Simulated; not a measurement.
## MoW under changes of volume

One of the cells (15.831 Å³/atom); the others are scaled copies at fixed shape and fractional positions:

```
W Mo
1.0
     1.57928   -2.23430    0.00000
     1.57928    2.23430    0.00000
     0.00000    0.00000    4.48659
W Mo
1 1
Direct
  0.50000 0.50000 0.50000
  0.00000 0.00000 0.00000
```

The cell comes from a database or a generator and needn't be the stable form of this composition.

- Program: an electronic-structure code
- Functional: PBEsol
- Potentials or basis: built-in PAW
- Cutoff: 420 eV (not typed: the program's choice for these potentials)
- k mesh: 10 × 10 × 6
- Occupations: fermi-dirac, width 0.05 eV
- Spin: no spin polarisation

```csv
volume (Å³/atom),energy over the lowest point (meV/atom),pressure (GPa)
14.881,?,?
15.198,6.59,6.6
15.515,0.00,0.2
15.831,5.62,-5.7
16.148,22.22,-10.9
16.465,48.67,-15.7
16.781,83.97,-19.9
```

Q: What does the run at 14.881 Å³/atom give?

A: Energy over the lowest point 26.69 meV/atom; pressure 13.8 GPa.

Worked out: A Birch-Murnaghan fit of order 3 (a polynomial in V^(-2/3)) to the other rows has its minimum at 15.52 Å³/atom with B0 = V·E''(V) = 301 GPa and B' = 4.2 at fixed shape and positions, which overstates the stiffness. It gives 26.73 meV/atom at 14.881 Å³/atom, against the run's 26.69, and -dE/dV = 13.9 GPa, against 13.8.

Energies are extrapolated to zero smearing.

Caveats: the PAW data sets come from PBE, with cores solved anew for the run's functional, which leaves a small shift of forces and pressure.

Cost: 7 timed runs behind this (PBEsol single point; inputs of 2 atoms) took 2.7 to 3.5 s of wall time each (median 3.2 s), on one thread of Intel Xeon at 2.3 GHz. Launch command: `dft run input.yaml --threads 1 --pin off --max-ram 3584MiB --backend cpu --events-out ev --progress --plain --runs-dir out`. The hosts were shared with other jobs. The program was a development build.
